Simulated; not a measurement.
Space group Pm-3m (No. 221). a = 3.693 Å, b = 3.693 Å, c = 3.693 Å, α = 90.00°, β = 90.00°, γ = 90.00°
| atom | site | symmetry | x | y | z |
| --- | --- | --- | --- | --- | --- |
| Mg | 1a | m-3m | 0.0000 | 0.0000 | 0.0000 |
| Tl | 1b | m-3m | 0.5000 | 0.5000 | 0.5000 |

Equation of state of this MgTl structure (not necessarily the ground state), with shape and atoms relaxed at each volume where symmetry leaves them free. It has no gap at any of these volumes. All numbers below come from an electronic-structure code, DFT PBE, scalar-relativistic, plane waves, PAW.

Plane waves to 420 eV, a k mesh through Γ of 12×12×12 on the computed 2-atom cell and Gaussian smearing (0.10 eV); no spin polarisation.

```csv
V (Å³/atom),E − E(largest V) (meV/atom),P (GPa)
22.170,27.07,5.81
22.926,4.07,3.95
23.681,-10.80,2.40
24.437,-18.94,1.11
25.193,-21.50,0.02
25.949,-19.36,-0.89
26.705,-13.24,-1.66
27.712,0.00,-2.49
```

Task: Fit a third-order Birch–Murnaghan equation to E(V).

Result: V0 = 25.20 Å³/atom, B0 = 33 GPa, B0' = 4.9.

Spin-orbit coupling is left out, which matters for the bands of heavy elements.

Wall times with 2 atoms in the input, where recorded: PBE single point (7 runs), 3 to 4.1 s each; PBE cell relaxation, 17 s. They ran on one thread of Arm Neoverse V1. Each time covers all that its run computed. The hosts were shared, so the times are rough. The program was a development build.
